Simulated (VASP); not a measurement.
Runs of VASP 6.6.1 on DySb. The structure is cubic, space group Fm-3m (No. 225). Conventional cell: a = 6.153 Å, b = 6.153 Å, c = 6.153 Å, α = 90.00°, β = 90.00°, γ = 90.00°. Dy (site symmetry m-3m) is surrounded by 6 Sb at 3.08 Å. Sb (site symmetry m-3m) is surrounded by 6 Dy at 3.08 Å. 

```csv
task,level,cell,cutoff (eV),smearing,gap on the mesh (eV),pressure (GPa),moment (μB),relaxed volume (Å³/atom)
relaxation of cell and atoms,AM05,relaxed,600,fermi-dirac 0.05 eV,none,0.0,4.85,(a)
relaxation of cell and atoms,PW91,relaxed,600,fermi-dirac 0.05 eV,none,0.0,0.11,30.98
single point,PBE,as given,520,gaussian 0.011 eV,none,(b),4.82,-
band structure,AM05,as given,520,fermi-dirac 0.05 eV,-,0.0,4.85,-
```

Alike in all rows: potentials or basis VASP PAW PBE potentials, release 64 (Dy, Sb); spin collinear, ferromagnetic start; k mesh 8 × 8 × 8.

Fill in the values left out.

(a) 29.07; (b) 2.9.

Caveats: the magnetic or orbital state may not be the lowest; spin-orbit coupling is left out, which moves the levels of the heavy elements; without U or exact exchange the f levels are misplaced, which can close gaps and shift moments and volumes; the PAW data sets were made with another functional, which shifts forces and pressure a little (some runs); the moment fell far below its start of 5 μB, so a state of higher moment may lie lower in energy (some runs).

A k mesh can miss the band edges, and the runs leave out spin-orbit coupling on Dy, Sb.

A gap of «none» marks a metal or a gap under the smearing width.

Wall-clock times with 2 atoms in the input: PBE single point, 86 s; AM05 cell relaxation, 2.9 min; AM05 band structure, 3.8 min; PW91 cell relaxation, 14 min. They ran on one MPI rank of Intel Xeon Platinum 8488C (Sapphire Rapids). Launch command: `mpirun -np 1 vasp_std > vasp.out`. Each time covers all that its run computed. The hosts were shared, so the times are rough.
